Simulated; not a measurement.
**Li2CO3 under changes of volume**

One of the cells (8.412 Å³/atom); the others are scaled copies at fixed shape and fractional positions:

```
CELL_PARAMETERS angstrom
4.65345 0.00000 0.00000
-2.32672 4.03000 0.00000
0.00000 0.00000 5.38293
ATOMIC_POSITIONS crystal
O 0.71991 0.00000 0.75000
O 0.28009 0.00000 0.25000
O 0.28009 0.28009 0.75000
O 0.71991 0.71991 0.25000
O 0.00000 0.71991 0.75000
O 0.00000 0.28009 0.25000
C 0.00000 0.00000 0.25000
C 0.00000 0.00000 0.75000
Li 0.33333 0.66667 0.00000
Li 0.66667 0.33333 0.00000
Li 0.33333 0.66667 0.50000
Li 0.66667 0.33333 0.50000
```

The cell comes from a database or a generator and needn't be the stable form of this composition.

| Item | Value |
| --- | --- |
| Program | unnamed code |
| Functional | PBE |
| Potentials or basis | built-in PAW |
| Cutoff | 420 eV (not typed: the program's choice for these potentials) |
| k mesh | 7 × 7 × 5 |
| Occupations | fermi-dirac, width 0.05 eV |
| Spin | no spin polarisation |

```csv
volume (Å³/atom),energy over the lowest point (meV/atom),pressure (GPa),gap on the mesh (eV),largest force (eV/Å)
7.908,12.83,9.7,3.98,1.344
8.076,4.74,5.8,3.93,0.796
8.244,0.61,2.2,3.89,0.285
8.412,0.00,-1.0,3.84,0.190
8.581,2.63,-3.9,3.80,0.632
8.749,?,?,?,?
8.917,16.27,-8.9,3.71,1.428
```

Problem. What does the run at 8.749 Å³/atom give?

Solution. Energy over the lowest point 8.11 meV/atom; pressure -6.5 GPa; gap on the mesh 3.75 eV; largest force 1.044 eV/Å.

Worked out: A Birch-Murnaghan fit of order 3 (a polynomial in V^(-2/3)) to the other rows has its minimum at 8.36 Å³/atom with B0 = V·E''(V) = 157 GPa and B' = 4.1 at fixed shape and positions, which overstates the stiffness. It gives 8.14 meV/atom at 8.749 Å³/atom, against the run's 8.11, and -dE/dV = -6.5 GPa, against -6.5. A straight line through the other rows of the gap, of slope -2.23 eV per unit of ln V, gives 3.75 eV, against the run's 3.75.

Energies are extrapolated to zero smearing.

Caveats: odd divisions of the mesh miss points on the zone boundary, where band edges often lie, so the gap on the mesh can be too wide; forces of over 1 eV/Å show positions far from the minimum, so gaps and moduli don't describe the material at rest (some runs).

A mesh can miss the band edges.

Timing: 7 timed runs behind this (PBE single point; inputs of 12 atoms) took 2.4 to 3.6 s of wall time each (median 2.7 s), on 4 threads of Arm Neoverse N1. Launch command: `dft run input.yaml --threads 4 --pin off --max-ram 10240MiB --backend cpu --events-out ev --progress --plain --runs-dir out`. The hosts were shared with other jobs. The program was a development build.
